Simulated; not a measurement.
The system is VRu.

```
Ru V
1.0
     2.99000    0.00000    0.00000
     0.00000    2.99000    0.00000
     0.00000    0.00000    2.99000
Ru V
1 1
Direct
  0.00000 0.00000 0.00000
  0.50000 0.50000 0.50000
```

Base run:

```yaml
Program: an electronic-structure code
Functional: PBE
Potentials_or_basis: built-in PAW
Cutoff: "420 eV (not typed: the program's choice for these potentials)"
k_mesh: 8 × 8 × 8
Occupations: fermi-dirac, width 0.05 eV
Spin: collinear spin, ferromagnetic start
Starting_moments: "[0.5, 1.0] μB"
Fixed_moment: 1.5 μB
```

Its results: pressure 8.4 GPa; site moments Ru +0.05; V +1.20 μB.

After a change of settings the same cell gave: pressure 37.1 GPa; site moments Ru +1.57; V +2.14 μB. Which change was it?
A. fixed moment from 1.5 μB to 6 μB; moments at the start from [0.5, 1.0] to [2.0, 4.0]
B. fixed moment from 1.5 μB to 2.2 μB; moments at the start from [0.5, 1.0] to [0.73, 1.47]
C. fixed moment from 1.5 μB to 4.5 μB; moments at the start from [0.5, 1.0] to [1.5, 3.0]
D. fixed moment from 1.5 μB to 3 μB; moments at the start from [0.5, 1.0] to [1.0, 2.0]

C.

Caveats: the total moment is fixed, so each spin has its own Fermi level; the thresholds are loose for stress; the pressure on the cell as given is tens of GPa (some runs).

Timing: 7 timed runs behind this (PBE single point; inputs of 2 atoms) took 1.3 to 1.7 s of wall time each (median 1.5 s), on 2 threads of Arm Neoverse V1. Launch command: `dft run input.yaml --threads 2 --pin off --max-ram 5632MiB --backend cpu --events-out ev --progress --plain --runs-dir out`. The hosts were shared, and the program was a development build.
